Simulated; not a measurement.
# NaSbSe2: pressure against volume

NaSbSe2, P4/mmm, a = 4.190 Å, c = 5.696 Å. The structure is a Materials Project entry; whether it is the stable form wasn't checked. The program: PBE, PAW, 420 eV, Γ-centred 10×10×8 mesh on 4 atoms, Gaussian smearing 0.10 eV; no spin polarisation. Shape and atoms are relaxed at each volume; pressure is positive in compression.

| V (Å³/atom) | P (GPa) |
| --- | --- |
| 21.997 | 8.29 |
| 22.747 | 5.66 |
| 23.497 | 3.44 |
| 24.247 | 1.58 |
| 24.997 | 0.00 |
| 25.747 | -1.33 |
| 26.497 | -2.45 |
| 27.497 | ? |

Problem. Take V0 = 24.997 Å³/atom, fit the third-order Birch–Murnaghan form to the other rows, and predict the missing pressure.

Solution. With the Eulerian strain f = ½[(V0/V)^(2/3) − 1] and y = P/[3f(1 + 2f)^(5/2)], the form is the line y = B0 + 1.5 B0 (B0′ − 4) f. Rows (f, y): 0.04449, 50.2; 0.03245, 49.7; 0.02106, 49.1; 0.01026, 48.8; -0.00976, 47.7; -0.01905, 47.2. Means f = 0.01324, y = 48.783; Σ(Δf)² = 0.002987, ΣΔfΔy = 0.1403; the slope is their ratio. y = 48.16 + 46.98 f GPa, so B0 = 48.2 GPa and B0′ = 4 + 2 × (46.98)/(3 × 48.16) = 4.65. At V = 27.497, f = -0.03079, y = 46.71 and P = -3.68 GPa. The run gave -3.66 GPa, so the fit is 0.02 GPa too low, a small miss on the scale of the series. The form still works here, 22 % of the fitted range beyond its end.

Cost: 8 runs of about 3.9 core-minutes in all, on Intel Xeon 6975P-C (Granite Rapids) (shared hosts).